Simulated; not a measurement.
Crystal: TeRh.

```
Te Rh
1.0
     3.99000    0.00000    0.00000
    -1.99500    3.45544    0.00000
     0.00000    0.00000    5.66000
Te Rh
2 2
Direct
  0.66667 0.33333 0.75000
  0.33333 0.66667 0.25000
  0.00000 0.00000 0.50000
  0.00000 0.00000 0.00000
```

Base run:

| Quantity | Value |
| --- | --- |
| Program | unnamed code |
| Functional | LDA |
| Potentials or basis | built-in PAW |
| Cutoff | 420 eV (not typed: the program's choice for these potentials) |
| k mesh | 8 × 8 × 5 |
| Occupations | fermi-dirac, width 0.05 eV |
| Spin | no spin polarisation |
| Hubbard terms | Rh d U = 4 eV |

Its results: band gap on the k mesh none (metal or under the smearing width); pressure -4.5 GPa.

Problem. The run is repeated on the same cell with these changes: hubbard terms from Rh d U = 4 eV to Rh d U = 8 eV. What comes out?

Solution. Band gap on the k mesh none (metal or under the smearing width); pressure -5.0 GPa.

Caveats: spin-orbit coupling is left out, which moves the levels of the heavy elements; U without spin polarisation on a metal has little footing; the PAW data sets come from PBE, with cores solved anew for the run's functional, which leaves a small shift of forces and pressure; the U is typed as a test and isn't derived for this compound.

Run times: of two timed runs behind this (LDA+U band structure; inputs of 4 atoms), the shorter took 8.8 s of wall time and the longer 12 s, on 2 threads of Arm Neoverse V2. Launch command: `dft run input.yaml --threads 2 --pin off --max-ram 5632MiB --backend cpu --events-out ev --progress --plain --runs-dir out`. The hosts were shared, so the times are rough. The program was a development build.
